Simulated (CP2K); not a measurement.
Runs of CP2K 2026.2 on GaAs. It takes space group Pmm2 (No. 25, orthorhombic). Conventional cell: a = 2.675 Å, b = 5.269 Å, c = 2.822 Å, α = 90.00°, β = 90.00°, γ = 90.00°. As (site symmetry mm2) has 4 As at 2.68 to 2.82 Å and 2 Ga at 2.82 Å as nearest neighbours. Ga (site symmetry mm2) is surrounded by 4 Ga at 2.68 to 2.82 Å and 2 As at 2.82 Å. Measurements of this composition are mostly on another form, of space group No. 216.

| level | cutoff of the non-local correlation (Ry) | gap on the mesh (eV) | pressure (GPa) |
| --- | --- | --- | --- |
| BLYP | - | none | 6.2 |
| M06-L | - | none | - |
| PBEsol | - | none | (a) |
| OLYP | - | none | -0.9 |
| BEEF-vdW | 300 | none | 2.0 |

Alike in all rows: task band structure; potentials or basis POTENTIAL_UZH As GTH-PBE-q5, Ga GTH-PBE-q13; TZVP-MOLOPT-PBE-GTH basis; no spin polarisation; cell as given; k mesh 10 × 5 × 9; smearing fermi-dirac 0.05 eV.

Task: Fill in the values left out.

Result: (a) -2.3.

Caveats: the potentials were made for another functional, which shifts forces and pressure; the basis of atomic orbitals isn't converged, which shifts pressures, moduli and gaps.

A k mesh can miss the band edges, and the runs leave out spin-orbit coupling on As, Ga.

A gap of «none» marks a metal or a gap under the smearing width.

Runs at the PBE level aren't shown here.

Wall time of the runs with 2 atoms in the input: PBEsol band structure, 30 s; BLYP band structure, 30 s; BEEF-vdW band structure, 33 s; OLYP band structure, 41 s; M06-L band structure, 71 s. They ran on one thread of Arm Neoverse V2. Launch command: `OMP_NUM_THREADS=1 cp2k.psmp -i gaas_bands.inp -o gaas_bands.out`. The times give a sense of scale, and aren't a controlled comparison. The hosts were shared, so the times are rough.
